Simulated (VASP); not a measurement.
# HgS (Cinnabar) (P3_221) in VASP: dielectric tensor with PBE

Aim: the dielectric tensor of HgS (Cinnabar) with PBE.

Program: VASP 6.6.1. These are calculated values, not measurements. Logs are shortened: lines on timing, memory, paths and dates and some standing lists are left out, and cuts for length are marked.

### 1 The cell of the first run

It takes space group P3_221 (No. 154, trigonal). The conventional cell has a = 4.145 Å, b = 4.145 Å, c = 9.496 Å, α = 90.00°, β = 90.00°, γ = 120.00°. Hg (site symmetry 2) has 4 S at 2.37 to 3.09 Å within 3.1 Å. S (site symmetry 2) has 4 Hg at 2.37 to 3.09 Å within 3.1 Å.

### 2 Dielectric tensor, PBE

INCAR

```
SYSTEM = HgS
  ALGO = Normal
  EDIFF = 1E-8
  ENCUT = 400
  GGA = PE
  GGA_COMPAT = .FALSE.
  ISIF = 2
  ISMEAR = 0
  LASPH = .TRUE.
  LCHARG = .FALSE.
  LEPSILON = .TRUE.
  LREAL = .FALSE.
  LWAVE = .FALSE.
  NELM = 120
  PREC = Accurate
  SIGMA = 0.01
```

KPOINTS

```
k-points
0
G
  6 6 3
  0 0 0
```

POSCAR

```
HgS
1.0
    4.1450000000      0.0000000000      0.0000000000
   -2.0725000000      3.5896752987      0.0000000000
    0.0000000000      0.0000000000      9.4960000000
Hg S
3 3
Direct
    0.2802000000      0.2802000000      0.0000000000
    0.0000000000      0.7198000000      0.3333333333
    0.7198000000      0.0000000000      0.6666666667
    0.5111000000      0.5111000000      0.5000000000
    0.0000000000      0.4889000000      0.8333333333
    0.4889000000      0.0000000000      0.1666666667
```

Potentials or basis: VASP PAW PBE potentials, release 64 (Hg, S).

Started as:

```console
$ cat potpaw_PBE.64/Hg/POTCAR potpaw_PBE.64/S/POTCAR > POTCAR
$ mpirun -np 1 vasp_std > vasp.out
```

OUTCAR:

```text
SYSTEM = HgS
   EDIFF = 1E-8
   ENCUT = 400
   GGA = PE
   ISIF = 2
   ISMEAR = 0
   LASPH = .TRUE.
   LEPSILON = .TRUE.
   LREAL = .FALSE.
   NELM = 120
   PREC = Accurate

 ion  position               nearest neighbor table
   1  0.280  0.280  0.000-   5 2.37   6 2.37   5 3.09   6 3.09   6 3.29   5 3.29   3 3.75   2 3.75

   2  0.000  0.720  0.333-   6 2.37   4 2.37   6 3.09   4 3.09   6 3.29   4 3.29   1 3.75   3 3.75

   3  0.720  0.000  0.667-   5 2.37   4 2.37   5 3.09   4 3.09   5 3.29   4 3.29   1 3.75   2 3.75

   4  0.511  0.511  0.500-   2 2.37   3 2.37   2 3.09   3 3.09   3 3.29   2 3.29
   5  0.000  0.489  0.833-   3 2.37   1 2.37   3 3.09   1 3.09   3 3.29   1 3.29
   6  0.489  0.000  0.167-   2 2.37   1 2.37   2 3.09   1 3.09   2 3.29   1 3.29

  LATTYP: Found a hexagonal cell.
 ALAT       =     4.1450000000
 C/A-ratio  =     2.2909529554

  Lattice vectors:

 A1 = (   4.1450000000,   0.0000000000,   0.0000000000)
 A2 = (  -2.0725000000,   3.5896752987,   0.0000000000)
 A3 = (   0.0000000000,   0.0000000000,   9.4960000000)

Analysis of symmetry for initial positions (statically):
=====================================================================
 Subroutine PRICEL returns:
 Original cell was already a primitive cell.

 Routine SETGRP: Setting up the symmetry group for a
 hexagonal supercell.

 Subroutine GETGRP returns: Found  6 space group operations
 (whereof  2 operations were pure point group operations)
 out of a pool of 24 trial point group operations.

The static configuration has the point symmetry C_2 .
 The point group associated with its full space group is D_3 .

Analysis of symmetry for dynamics (positions and initial velocities):
=====================================================================
 Subroutine PRICEL returns:
 Original cell was already a primitive cell.

 Routine SETGRP: Setting up the symmetry group for a
 hexagonal supercell.

 Subroutine GETGRP returns: Found  6 space group operations
 (whereof  2 operations were pure point group operations)
 out of a pool of 24 trial point group operations.

The dynamic configuration has the point symmetry C_2 .
 The point group associated with its full space group is D_3 .

 Subroutine INISYM returns: Found  6 space group operations
 (whereof  2 operations are pure point group operations),
 and found     1 'primitive' translations

----------------------------------------------------------------------------------------

                                     Primitive cell

  volume of cell :     141.2929

  direct lattice vectors                    reciprocal lattice vectors
     4.145000000  0.000000000  0.000000000     0.241254524  0.139288364  0.000000000
    -2.072500000  3.589675299  0.000000000     0.000000000  0.278576728  0.000000000
     0.000000000  0.000000000  9.496000000     0.000000000  0.000000000  0.105307498

  length of vectors
     4.145000000  4.145000000  9.496000000     0.278576728  0.278576728  0.105307498

  position of ions in fractional coordinates (direct lattice)
     0.280200000  0.280200000  0.000000000
     0.000000000  0.719800000  0.333333333
     0.719800000  0.000000000  0.666666667
     0.511100000  0.511100000  0.500000000
     0.000000000  0.488900000  0.833333333
     0.488900000  0.000000000  0.166666667

  ion indices of the primitive-cell ions
   primitive index   ion index
                 1           1
                 2           2
                 3           3
                 4           4
                 5           5
                 6           6

----------------------------------------------------------------------------------------

 KPOINTS: k-points

Automatic generation of k-mesh.
 Grid dimensions read from file:
 generate k-points for:    6    6    3

 Generating k-lattice:

  Cartesian coordinates                     Fractional coordinates (reciprocal lattice)
     0.040209087  0.023214727  0.000000000     0.166666667 -0.000000000  0.000000000
     0.000000000  0.046429455  0.000000000     0.000000000  0.166666667  0.000000000
     0.000000000  0.000000000  0.035102499     0.000000000  0.000000000  0.333333333

  Length of vectors
     0.046429455  0.046429455  0.035102499

  Shift w.r.t. Gamma in fractional coordinates (k-lattice)
     0.000000000  0.000000000  0.000000000

 Subroutine IBZKPT returns following result:
 ===========================================

 Found     17 irreducible k-points:
[... 44 lines left out ...]
   ISIF   =      2    stress and relaxation
   ISYM   =      2    0-nonsym 1-usesym 2-fastsym
   POTIM  = 0.5000    time-step for ionic-motion
   TEBEG  =    0.0;   TEEND  =   0.0 temperature during run
   PSTRESS=    0.0 pullay stress
   NELECT =      54.0000    total number of electrons
   NUPDOWN=      -1.0000    fix difference up-down
   EMIN   =  10.00;   EMAX   =-10.00  energy-range for DOS
   EFERMI =   0.00;   METHOD = LEGACY
   ISMEAR =     0;   SIGMA  =   0.01  broadening in eV -4-tet -1-fermi 0-gaus
   EFERMI_NEDOS =   21; number of points for ismear=-14 and -15
   IALGO  =     38    algorithm
   IMIX   =      4    mixing-type and parameters
     AMIX     =   0.40;   BMIX     =  1.00
     AMIX_MAG =   1.60;   BMIX_MAG =  1.00
  volume/ion in A,a.u.               =      23.55       158.92
  Fermi-wavevector in a.u.,A,eV,Ry     =   1.188044  2.245078 19.203931  1.411449
  Thomas-Fermi vector in A             =   2.324182
   LORBIT       =      0    0 simple, 1 ext, 2 COOP (PROOUT), +10 PAW based schemes
   GGA     = PE    functional components
   LHFCALC =     F    Hartree Fock is set to
   AEXX    =    0.0000 exact exchange contribution
   IVDW    =     0    specifies the selected vdW correction
   LEPSILON=     T    determine dielectric tensor
   LRPA    =     F    only Hartree local field effects (RPA)
 non-spin polarized calculation
 Gauss-broadening in eV      SIGMA  =   0.01
  energy-cutoff  :      400.00
  volume of cell :      141.29
 maximum number of plane-waves:      2586
 NGX is ok and might be reduce to    28
   NGX = 13   NGY = 13   NGZ = 31

--------------------------------------- Ionic step        1  -------------------------------------------

 number of electron      54.0000001 magnetization

 E-fermi :   2.4319     XC(G=0):  -9.7708

 val. band max:        2.3306417223   @ k =   0.0000   0.0000   0.3333
 cond. band min:       3.7679321072   @ k =   0.0000   0.0000   0.0000
 fundamental gap:      1.4372903849
 Fermi energy:         2.4318799122

 k-point     1 :       0.0000    0.0000    0.0000
  band No.  band energies     occupation
      1     -11.0111      2.00000
      2     -10.0428      2.00000
      3     -10.0428      2.00000
      4      -4.9635      2.00000
      5      -4.9635      2.00000
      6      -4.4966      2.00000
[... 584 lines left out ...]
     31       7.3966      0.00000
     32       7.5163      0.00000

  FORCE on cell =-STRESS in cart. coord.  units (eV):
  Direction    XX          YY          ZZ          XY          YZ          ZX
  --------------------------------------------------------------------------------------
  -------------------------------------------------------------------------------------
  Total        3.9479016      3.9479016      4.4497587      0.0000000      0.0000000      0.0000000
  in kB       44.7668455     44.7668455     50.4576054      0.0000000      0.0000000      0.0000000
  external PRESSURE =      46.6637655 kB  Pullay stress =       0.0000000 kB

 VOLUME and BASIS-vectors are now :
 -----------------------------------------------------------------------------
  energy-cutoff  :      400.00
  volume of cell :      141.29
      direct lattice vectors                 reciprocal lattice vectors
     4.145000000  0.000000000  0.000000000     0.241254524  0.139288364  0.000000000
    -2.072500000  3.589675299  0.000000000     0.000000000  0.278576728  0.000000000
     0.000000000  0.000000000  9.496000000     0.000000000  0.000000000  0.105307498

 POSITION                                       TOTAL-FORCE (eV/Angst)
 -----------------------------------------------------------------------------------
      0.58071      1.00583      0.00000        -0.001316     -0.002280     -0.000000
     -1.49179      2.58385      3.16533        -0.001316      0.002280      0.000000
      2.98357      0.00000      6.33067         0.002632     -0.000000     -0.000000
      1.05925      1.83468      4.74800        -0.210661     -0.364876     -0.000000
     -1.01325      1.75499      7.91333        -0.210661      0.364876     -0.000000
      2.02649      0.00000      1.58267         0.421322     -0.000000     -0.000000
 -----------------------------------------------------------------------------------
    total drift:                               -0.000004     -0.000007     -0.000000

  FREE ENERGIE OF THE ION-ELECTRON SYSTEM (eV)
  ---------------------------------------------------
  free  energy   TOTEN  =       -13.4608864583 eV

  energy  without entropy=      -13.4608864583  energy(sigma->0) =      -13.46088646

 HEAD OF MICROSCOPIC STATIC DIELECTRIC TENSOR (INDEPENDENT PARTICLE, excluding Hartree and local field effects)
 ------------------------------------------------------
           8.550156    -0.000000     0.000000
           0.000000     8.550156    -0.000000
           0.000000     0.000000    10.180097
 ------------------------------------------------------

 Free energy of the ion-electron system (eV)
  ---------------------------------------------------
  ---------------------------------------------------
  free energy    TOTEN  =        -2.78886450 eV

  energy without entropy =       -2.78886450

------------------------ aborting loop because EDIFF is reached ----------------------------------------

--------------------------------------- Ionic step        2  -------------------------------------------

------------------------ aborting loop because EDIFF is reached ----------------------------------------

--------------------------------------- Ionic step        3  -------------------------------------------

 Free energy of the ion-electron system (eV)
  ---------------------------------------------------
  ---------------------------------------------------
  free energy    TOTEN  =        -3.58182173 eV

  energy without entropy =       -3.58182173

------------------------ aborting loop because EDIFF is reached ----------------------------------------

 PIEZOELECTRIC TENSOR FIELD DIRECTION 3  (e Angst)
 -----------------------------------------------------------------------------
    -0.00243  0.00000 -0.00000           ( -0.00000  0.00000  0.00000)
    -0.00000 -0.00243  0.00000           (  0.00000 -0.00000 -0.00000)
     0.00000 -0.00000 -0.00150           (  0.00000 -0.00000 -0.00000)

 PIEZOELECTRIC TENSOR FIELD DIRECTION 3  (C/m^2)
 -----------------------------------------------------------------------------
    -0.00028  0.00000 -0.00000
    -0.00000 -0.00028  0.00000
     0.00000 -0.00000 -0.00017

 MACROSCOPIC STATIC DIELECTRIC TENSOR (including local field effects in DFT)
 ------------------------------------------------------
           7.669084     0.000000     0.000000
          -0.000000     7.669084     0.000000
           0.000000     0.000000     9.626044
 ------------------------------------------------------

 PIEZOELECTRIC TENSOR (including local field effects)  for field in x, y, z        (e  Angst)
          XX          YY          ZZ          XY          YZ          ZX
  --------------------------------------------------------------------------------
  x    -0.94494     0.94494     0.00000     0.00000    -0.78340     0.00000
  y    -0.00000     0.00000     0.00000     0.94494     0.00000     0.78341
  z     0.00000     0.00000     0.00000    -0.00000    -0.00000     0.00000

 PIEZOELECTRIC TENSOR (including local field effects)  for field in x, y, z        (C/m^2)
          XX          YY          ZZ          XY          YZ          ZX
  --------------------------------------------------------------------------------
  x    -0.10715     0.10715     0.00000     0.00000    -0.08883     0.00000
  y    -0.00000     0.00000     0.00000     0.10715     0.00000     0.08883
  z     0.00000     0.00000     0.00000    -0.00000    -0.00000     0.00000

 BORN EFFECTIVE CHARGES (including local field effects) (in |e|, cummulative output)
 ---------------------------------------------------------------------------------
 ion    1
    1     2.12453    -0.38497    -0.07584
    2    -0.38497     1.68000     0.04378
    3     0.42403    -0.24481     2.28580
 ion    2
    1     2.12453     0.38497     0.07584
    2     0.38497     1.68000     0.04378
    3    -0.42403    -0.24481     2.28580
 ion    3
    1     1.45774     0.00000     0.00000
    2    -0.00000     2.34679    -0.08757
    3     0.00000     0.48962     2.28580
 ion    4
    1    -2.05415     0.26308    -0.15014
    2     0.26308    -1.75038     0.08668
    3    -0.12801     0.07391    -2.28580
 ion    5
    1    -2.05415    -0.26308     0.15014
    2    -0.26308    -1.75038     0.08668
    3     0.12801     0.07391    -2.28580
 ion    6
    1    -1.59849     0.00000     0.00000
    2     0.00000    -2.20604    -0.17337
    3     0.00000    -0.14781    -2.28580
```

Wall time 12 min (1 thread of Intel Xeon Platinum 8488C (Sapphire Rapids), shared host); peak memory 0.49 GiB.

What came out:

```
Band gap on the k mesh                  : 1.44 eV, indirect (least direct gap 1.46 eV)
Electronic dielectric tensor (diagonal) : 7.67, 7.67, 9.63
Born charges (mean of the diagonal)     : Hg +2.03; S -2.03 e
```

Electronic dielectric tensor:
```
7.67 0.00 0.00
0.00 7.67 0.00
0.00 0.00 9.63
```

Born effective charge tensors (e):
atom 1, Hg
```
 2.12 -0.38 -0.08
-0.38  1.68  0.04
 0.42 -0.24  2.29
```
atom 2, Hg
```
 2.12  0.38  0.08
 0.38  1.68  0.04
-0.42 -0.24  2.29
```
atom 3, Hg
```
 1.46  0.00  0.00
 0.00  2.35 -0.09
 0.00  0.49  2.29
```
atom 4, S
```
-2.05  0.26 -0.15
 0.26 -1.75  0.09
-0.13  0.07 -2.29
```
atom 5, S
```
-2.05 -0.26  0.15
-0.26 -1.75  0.09
 0.13  0.07 -2.29
```
atom 6, S
```
-1.60  0.00  0.00
 0.00 -2.21 -0.17
 0.00 -0.15 -2.29
```

Caveat: spin-orbit coupling is left out, which moves the levels of the heavy elements. A k mesh can miss the band edges.
